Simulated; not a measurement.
What is wrong with this input? (In2Se3)

Intended: In2Se3, PBEsol, plane waves and PAW. The input:

```yaml
crystal:
  lattice:
    - [3.9754087609, 0.0, 0.0]
    - [1.986098734, 3.4440312671, 0.0]
    - [0.0164400351, 0.028333768, 9.864078364]
  atoms:
    - { symbol: In, position: [0.33315194, 0.33416877, 0.8103707] }
    - { symbol: In, position: [0.66684806, 0.66583123, 0.1896293] }
    - { symbol: Se, position: [0.0, 0.0, 0.0] }
    - { symbol: Se, position: [0.3334388, 0.33118431, 0.32365472] }
    - { symbol: Se, position: [0.6665612, 0.66881569, 0.67634528] }
total_charge: 1
basis:
  ecutwfc: 420
kpoints:
  mp_grid: { grid: [10, 10, 4] }
hamiltonian:
  xc: pbesol
scf:
  occupations: { method: fixed }
output:
  forces: true
  stress: true
  eigenvalues: true
```

Command:

```bash
dft run input.yaml --threads 1 --pin off --max-ram 2560MiB --backend cpu --events-out ev --progress --plain --runs-dir out
```

From the log:

```text
Error: inconsistent input (scf.occupations.method, magnetization): a σ = 0 step fill (method: fixed, or a smearing width below the step floor) cannot realise an odd electron count (73) without a locked total moment — the per-k integer fill puts the same N_el/2 bands in each spin channel …
```

Problem. Which fault does the input hold?
A. No spin polarisation on a magnet
B. An unconverged density accepted at the iteration limit
C. Starting moments without spin polarisation
D. A charge on a gapped cell under fixed occupations
E. A relaxation cut at too few steps

Solution. D. An odd number of electrons can't fill whole bands in two equal spin channels. The cure is a smearing, or a spin lock.

Fix:

```diff
 scf:
-  occupations: { method: fixed }
+  occupations: { method: gaussian, width: 0.05 }
```

The mended run converges, with a pressure of -0.73 GPa, a largest force of 0.086 eV/Å, no gap.

The mended run took 23 s on 1 thread of AMD EPYC 9R45 96-Core Processor (Zen 5), on a shared host, peak memory 1 GiB.